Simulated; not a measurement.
# LuAs under changes of volume

One of the cells (22.863 Å³/atom); the others are scaled copies at fixed shape and fractional positions:

```
Lu As
1.0
     0.00000    2.83819    2.83819
     2.83819    0.00000    2.83819
     2.83819    2.83819    0.00000
Lu As
1 1
Direct
  0.50000 0.50000 0.50000
  0.00000 0.00000 0.00000
```

The cell is a database's computed one.

| Property | Result |
| --- | --- |
| Program | unnamed code |
| Functional | LDA |
| Potentials or basis | built-in PAW |
| Cutoff | 420 eV (not typed: the program's choice for these potentials) |
| k mesh | 8 × 8 × 8 |
| Occupations | fermi-dirac, width 0.05 eV |
| Spin | no spin polarisation |

```tsv
volume (Å³/atom)	energy over the lowest point (meV/atom)	pressure (GPa)
21.491	0.00	-0.6
21.948	4.30	-2.4
22.405	13.57	-4.1
22.863	27.32	-5.5
23.320	45.09	-6.9
23.777	66.47	-8.1
24.234	?	?
```

Problem. What does the run at 24.234 Å³/atom give?

Solution. Energy over the lowest point 91.08 meV/atom; pressure -9.1 GPa.

Worked out: A Birch-Murnaghan fit of order 3 (a polynomial in V^(-2/3)) to the other rows has its minimum at 21.36 Å³/atom, just outside them, with B0 = V·E''(V) = 93 GPa and B' = 3.9. It gives 91.12 meV/atom at 24.234 Å³/atom, against the run's 91.08, and -dE/dV = -9.2 GPa, against -9.1.

Energies are extrapolated to zero smearing.

Caveats: the PAW data sets come from PBE, with cores solved anew for the run's functional, which leaves a small shift of forces and pressure.

Time and hardware: 7 timed runs behind this (LDA single point; inputs of 2 atoms) needed 2 to 2.6 s of wall time each (median 2.6 s), on 2 threads of Arm Neoverse N1. Launch command: `dft run input.yaml --threads 2 --pin off --max-ram 5632MiB --backend cpu --events-out ev --progress --plain --runs-dir out`. The hosts were shared, so the times are rough. The program was a development build.
